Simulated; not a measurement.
Crystal: LuBi.

```xyz
2
Lattice="0.0000 3.1020 3.1020 3.1020 0.0000 3.1020 3.1020 3.1020 0.0000" Properties=species:S:1:pos:R:3 pbc="T T T"
Bi    0.0000    0.0000    0.0000
Lu    3.1020    3.1020    3.1020
```

The cell comes from a database or a generator and needn't be the stable form of this composition.

Base run:

- Program: an electronic-structure code
- Functional: PBEsol
- Potentials or basis: built-in PAW
- Cutoff: 420 eV
- Density cutoff: 1680 eV
- k mesh: 8 × 8 × 8
- Occupations: fermi-dirac, width 0.05 eV
- Spin: no spin polarisation

Its results: band gap on the k mesh none (metal or under the smearing width); pressure -1.9 GPa.

Task: The run is repeated on the same cell with these changes: spin from no spin polarisation to spin-orbit coupling, no magnetisation; potential files from those of the base run to others of the same set. What comes out?

Result: Band gap on the k mesh none (metal or under the smearing width); pressure -2.4 GPa.

Caveats: the PAW data sets come from PBE, with cores solved anew for the run's functional, which leaves a small shift of forces and pressure; spin-orbit coupling is left out, which moves the levels of the heavy elements (some runs).

Not every run made on this cell is shown here.

Wall times with 2 atoms in the input: PBEsol single point, 3 s on 2 threads of Arm Neoverse N1; PBEsol band structure with spin-orbit coupling, 39 s on 2 threads of AMD EPYC 7R43 (Zen 3). Each time covers all that its run computed. The hosts were shared, and the program was a development build.
